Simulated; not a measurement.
The system is TePtSe.

```
CELL_PARAMETERS angstrom
3.90767 0.00000 0.00000
-1.95383 3.38414 0.00000
0.00000 0.00000 5.34241
ATOMIC_POSITIONS crystal
Pt 0.33333 0.66667 0.99249
Te 0.00000 0.00000 0.25261
Se 0.66667 0.33333 0.75490
```

The cell comes from a database or a generator and needn't be the stable form of this composition.

Base run:

| Property | Result |
| --- | --- |
| Program | unnamed code |
| Functional | LDA |
| Potentials or basis | built-in PAW |
| Cutoff | 420 eV |
| Density cutoff | 1680 eV |
| k mesh | 8 × 8 × 5 |
| Occupations | fermi-dirac, width 0.05 eV |
| Spin | no spin polarisation |

Its results: band gap on the k mesh none (metal or under the smearing width); pressure -4.5 GPa; largest force 0.232 eV/Å.

The run is repeated on the same cell with these changes: functional from LDA to PBEsol. What comes out?

Band gap on the k mesh none (metal or under the smearing width); pressure -2.4 GPa; largest force 0.107 eV/Å.

PBEsol binds less tightly than LDA, so the same cell stands under more pressure.

Caveats: the PAW data sets come from PBE, with cores solved anew for the run's functional, which leaves a small shift of forces and pressure.

Not every run made on this cell is shown here.

Wall times with 3 atoms in the input: LDA band structure, 11 s on 2 threads of Intel Xeon Platinum 8375C (Ice Lake); PBEsol band structure, 27 s on 2 threads of Intel Xeon at 2.5 GHz (Skylake/Cascade Lake). Each time covers all that its run computed. The hosts were shared, and the program was a development build.
